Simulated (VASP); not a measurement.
## PrAs: equation of state with PBE

The system is PrAs.

```xyz
2
Lattice="3.9247 0.0000 0.0000 0.0000 3.9247 0.0000 0.0000 0.0000 3.2810" Properties=species:S:1:pos:R:3 pbc="T T T"
Pr    0.0000    0.0000    0.0000
As    1.9623    1.9623    1.6405
```

The cell comes from a database or a generator and needn't be the stable form of this composition.

```yaml
Program: VASP 6.6.1
Task: equation of state
Functional: PBE
Potentials_or_basis: VASP PAW PBE potentials, release 64 (Pr, As)
Cutoff: 520 eV
k_mesh: 7 × 7 × 8
Occupations: fermi-dirac, width 0.05 eV
Spin: collinear spin, ferromagnetic start
Starting_moments: "[2.0, 0.0] μB"
Further_INCAR_settings: ALGO = Normal; EDIFF = 1e-07; NBANDS = 20
```

| Item | Value |
| --- | --- |
| Equilibrium volume | 23.95 Å³/atom |
| Bulk modulus at fixed shape and positions | 63 GPa |
| Pressure derivative of the bulk modulus | 4.6 |

Energy against volume, from the lowest point:
```tsv
volume (Å³/atom)	energy (meV/atom)
23.753	0.00
24.258	0.44
24.764	4.77
25.269	12.57
25.774	23.41
26.280	37.00
26.785	53.02
```

All runs of the series together: 9.7 min on 1 thread of Intel(R) Xeon(R) 6975P-C (Granite Rapids) (shared host).

Caveat: the magnetic or orbital state may not be the lowest; the cell was scaled at fixed shape and fractional positions, which overstates the stiffness of a crystal with free parameters, most of all of layers and chains; without U or exact exchange the f levels are misplaced, which can close gaps and shift moments and volumes. The state reached can hang on the start; a lower one may exist.
